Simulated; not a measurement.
HgTe (P3_121), clamped-ion strain scan

These are results of an electronic-structure code, DFT r2SCAN, scalar-relativistic, plane waves, PAW, not measurements. Settings: plane waves to 500 eV, k-mesh 6×6×4 (Γ-centred), Gaussian smearing 0.05 eV. Spin–orbit coupling is left out, which matters for the heavy elements here. No spin polarisation. Energies are free energies at this smearing, counted from the undisturbed cell; pressure is positive in compression.

Reference structure (relaxed at this level; this form isn't the usual structure):

```xyz
6
Lattice="4.6750 0.0000 0.0000 -2.3375 4.0487 0.0000 0.0000 0.0000 10.3861" Properties=species:S:1:pos:R:3 pbc="T T T"
Hg    0.7222    1.2509    0.0000
Hg   -1.6153    2.7978    6.9240
Hg    3.2306    0.0000    3.4620
Te    1.1428    1.9794    5.1930
Te   -1.1947    2.0693    1.7310
Te    2.3894    0.0000    8.6551
```

The cell is strained by ε times the Voigt pattern (0, 1, 0, 0, 0, 0) (xx, yy, zz, yz, xz, xy; engineering shear) with fractional coordinates fixed.

```csv
ε,ΔE (meV/atom),"stress summed along the pattern (GPa, tension positive)",pressure (GPa),gap on the mesh (eV)
-0.1000,77.0,-8.38,5.8,0.60
-0.0500,17.2,-3.55,2.4,0.86
0.0000,0.0,0.00,0.0,0.96
0.0250,3.6,1.38,-0.9,0.92
0.0750,29.5,3.55,-2.4,0.81
```

Cost: 5 of the runs behind this (r2SCAN single point; inputs of 6 atoms) took 55 s to 1.9 min of wall time each (median 1.8 min), on one thread of Arm Neoverse V1. Launch command: `dft run input.yaml --threads 1 --pin off --max-ram 2560MiB --backend cpu --events-out ev --progress --plain --runs-dir out`. The hosts were shared, so the times are rough. The program was a development build.
